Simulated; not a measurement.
# BaBAsO5 — ¹⁷O NMR of the central transition

Cell: a computed structure from the Materials Project (it need not be an observed phase).

Space group P3_121 (No. 152); a = 7.4401, c = 7.2015 Å, γ = 120.00°.

| site | Wyckoff | site symmetry | x | y | z |
| --- | --- | --- | --- | --- | --- |
| Ba | 3b | .2. | 0.3897 | 0.3897 | 0.5000 |
| B | 3b | .2. | 0.9045 | 0.9045 | 0.5000 |
| As | 3a | .2. | 0.6065 | 0.0000 | 0.3333 |
| O10 | 3a | .2. | 0.9739 | 0.9739 | 0.0000 |
| O13 | 6c | 1 | 0.5673 | 0.1510 | 0.4828 |
| O16 | 6c | 1 | 0.1441 | 0.8227 | 0.8124 |

One atom of each set is listed.

The numbers come from a DFT calculation (r2SCAN, plane waves and PAW, scalar-relativistic, 500 eV cutoff, Γ-centred 3×3×3 k-points, Fermi–Dirac smearing 0.02 eV).

¹⁷O has I = 5/2 and Q = -25.58 mb (Pyykkö 2018); at 9.4 T its Larmor frequency is ν₀ = 54.3 MHz. Only the quadrupole interaction is simulated: positions count from each site's isotropic chemical shift, and J coupling is left out, as are shift anisotropy and dipolar coupling, which fast spinning averages.

Task: What does the ¹⁷O spectrum (fast magic-angle spinning) show for each site?

Result: 

```
site                                                          first shell  C_Q (MHz)     η  P_Q (MHz)  δ_QIS (ppm)  breadth (kHz)
 O10                       2 B at 1.46 Å, angle 136°; also 2 Ba at 3.05 Å      -6.85  0.36       6.99        -99.5           12.5
 O13                             1 As at 1.68 Å; also 2 Ba at 2.70–2.85 Å      -8.97  0.14       9.00         -165           19.9
 O16  1 B at 1.54 Å, 1 As at 1.76 Å, angle 123°; also 2 Ba at 2.91–3.04 Å      -7.76  0.65       8.29         -140           17.5
```

δ_QIS = −(ν_Q²/30ν₀²)[I(I+1) − 3/4](1 + η²/3) × 10⁶ ppm with ν_Q = 3|C_Q|/[2I(2I−1)]; it falls as 1/B₀² in ppm, and the breadth as 1/B₀ in kHz.

The broadest static pattern spans 55 kHz. The table holds for spinning faster than that; slower spinning leaves sidebands.

At O10 V_zz runs parallel to the line that joins its two neighbours (within 2°). At O13 V_zz points along its bond to As (within 4°).

At this cell the r2SCAN pressure is -6 GPa, so with r2SCAN the cell would shrink if it were relaxed. The entry's cell may itself be off. The largest force is 1.0 eV/Å, so the atoms aren't at the calculated equilibrium and relaxing them would move these values.

Hardware: 1 thread of Intel Xeon 6975P-C (Granite Rapids) (x86_64; 44 cores open to the job, memory cap 2.5 GiB, no GPU), a shared host with a load of 0.5 a core. Wall time 59 s, CPU time 59 s, peak memory 1.5 GiB.
